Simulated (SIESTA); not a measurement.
Crystal: SiC (Moissanite 3C).

```xyz
2
Lattice="0.0000 2.1790 2.1790 2.1790 0.0000 2.1790 2.1790 2.1790 0.0000" Properties=species:S:1:pos:R:3 pbc="T T T"
Si    0.0000    0.0000    0.0000
C     3.2685    3.2685    3.2685
```

Program: SIESTA 5.4.2. Alike in all runs: no spin polarisation; cell as given; smearing fermi-dirac 0.05 eV; grid cutoff 500 Ry.

**Question.** Order these runs on this cell by their band gap on the k mesh, lowest first.
A. level AM05; potentials or basis PseudoDojo 0.4 standard (PBEsol files), DZP (energy shift 0.003 Ry); k mesh 10 × 10 × 10; energy shift 0.003 Ry
B. level BLYP; potentials or basis PseudoDojo 0.4 standard (PBE files), TZP (energy shift 0.003 Ry); k mesh 8 × 8 × 8; energy shift 0.003 Ry
C. level xPBE; potentials or basis SG15 1.2 NC or PseudoDojo by element (PBE files), TZP (energy shift 0.01 Ry); k mesh 10 × 10 × 10; broadening (eV) 0.3 eV; window to (eV) 40 eV; polarisation polarized; direction 0.0 0.0 1.0; optical mesh offset true; energy shift 0.01 Ry

**Answer.** A (1.22 eV), C (1.39 eV), B (1.70 eV).

Caveats: the basis of atomic orbitals isn't converged, which shifts pressures, moduli and gaps.

A k mesh can miss the band edges.

Not every run made on this cell is shown here.

Time and hardware: 3 timed runs behind this (inputs of 2 atoms) took 43 to 67 s of wall time each, on one thread of Arm Neoverse V1 or Arm Neoverse V2. For example: AM05 band structure, 43 s. The hosts were shared, so the times are rough.
